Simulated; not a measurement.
Computed with an electronic-structure code, DFT PBE+D3(BJ), scalar-relativistic, plane waves, PAW. All cells share a 420 eV cutoff and Γ-centred k meshes spaced at most about 0.3 Å⁻¹ (2π included). No spin polarisation.

All energies are static (0 K, no zero-point motion).

Compare these two cells of PbI2, each relaxed at this level.

A.

```cif
data_structure
_symmetry_space_group_name_H-M 'R-3m:H'
_symmetry_Int_Tables_number 166
_cell_length_a 4.5559
_cell_length_b 4.5559
_cell_length_c 63.0035
_cell_angle_alpha 90.000
_cell_angle_beta 90.000
_cell_angle_gamma 120.000
_cell_volume 1132.53
loop_
_atom_site_label
_atom_site_type_symbol
_atom_site_symmetry_multiplicity
_atom_site_Wyckoff_symbol
_atom_site_fract_x
_atom_site_fract_y
_atom_site_fract_z
_atom_site_occupancy
Pb1 Pb 6 c 0.33333 0.66667 0.11125 1
Pb2 Pb 3 a 0.00000 0.00000 0.00000 1
I1 I 6 c 0.33333 0.66667 0.03004 1
I2 I 6 c 0.00000 0.00000 0.14129 1
I3 I 6 c 0.00000 0.00000 0.25211 1
```

B.

```cif
data_structure
_symmetry_space_group_name_H-M 'R-3m:H'
_symmetry_Int_Tables_number 166
_cell_length_a 4.5555
_cell_length_b 4.5555
_cell_length_c 21.1511
_cell_angle_alpha 90.000
_cell_angle_beta 90.000
_cell_angle_gamma 120.000
_cell_volume 380.13
loop_
_atom_site_label
_atom_site_type_symbol
_atom_site_symmetry_multiplicity
_atom_site_Wyckoff_symbol
_atom_site_fract_x
_atom_site_fract_y
_atom_site_fract_z
_atom_site_occupancy
Pb1 Pb 3 a 0.00000 0.00000 0.00000 1
I1 I 6 c 0.00000 0.00000 0.24388 1
```

Question: Which is lower in energy, and by how much?

Answer: They are level within the accuracy (2 meV/atom apart, with A the lower in these runs). A has space group R-3m (No. 166), 41.9 Å³/atom and a gap of 2.20 eV on its mesh; B has the cadmium chloride type, space group R-3m (No. 166), 42.2 Å³/atom and a gap of 2.24 eV. In A, Pb on a site of symmetry 3m is surrounded by 6 I at 3.24 Å; Pb on a site of symmetry -3m is surrounded by 6 I at 3.24 Å; around I on its first site lie 3 Pb at 3.24 Å; 2 more sites not described. In B, around Pb lie 6 I at 3.24 Å; I is surrounded by 3 Pb at 3.24 Å. Origin: A, reached from a Materials Project cell; B, reached from a cell as deposited in COD, among other starts.

These runs have no spin–orbit coupling, which can matter for I and Pb. Kohn–Sham gaps at this level usually fall short of measured ones. The missing spin–orbit coupling can work the other way here.
